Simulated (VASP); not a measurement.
The system is KBH4.

```xyz
12
Lattice="4.6634 0.0000 0.0000 0.0000 4.6777 0.0000 -0.0077 0.0000 6.5486" Properties=species:S:1:pos:R:3 pbc="T T T"
K     3.4927    3.5083    4.9122
K     1.1630    1.1694    1.6364
B     1.1624    1.1694    4.9112
B     3.4933    3.5083    1.6374
H     2.4930    3.5083    0.9307
H     3.4927    4.5074    2.3450
H     4.4943    3.5083    0.9314
H     0.1614    1.1694    5.6172
H     1.1630    0.1703    4.2037
H     1.1630    2.1686    4.2037
H     2.1627    1.1694    5.6179
H     3.4927    2.5092    2.3450
```

The cell comes from a database or a generator and needn't be the stable form of this composition.

Base run:

```yaml
Program: VASP 6.6.1
Functional: PBE
Potentials_or_basis: VASP PAW PBE potentials, release 64 (K_sv, B, H)
Cutoff: 520 eV
k_mesh: 6 × 6 × 4
Occupations: fermi-dirac, width 0.02 eV
Spin: no spin polarisation
```

Its results: band gap on the k mesh 6.10 eV, indirect (least direct gap 6.13 eV); pressure 1.0 GPa; largest force 0.087 eV/Å.

**Question.** The run is repeated on the same cell with these changes: dispersion from none to D4. What comes out?

**Answer.** Band gap on the k mesh 6.10 eV, indirect (least direct gap 6.13 eV); pressure 0.3 GPa; largest force 0.094 eV/Å.

Dispersion adds attraction, which lowers the pressure at fixed volume and, as a term added to the energy, leaves the levels alone.

A k mesh can miss the band edges.

Run times: of two timed runs behind this (inputs of 12 atoms), the shorter needed 7.5 min of wall time and the longer 7.8 min, on one MPI rank of Intel Xeon Platinum 8259CL (Skylake/Cascade Lake). Launch command: `mpirun -np 1 vasp_std > vasp.out`. The hosts were shared with other jobs, which can slow a run.
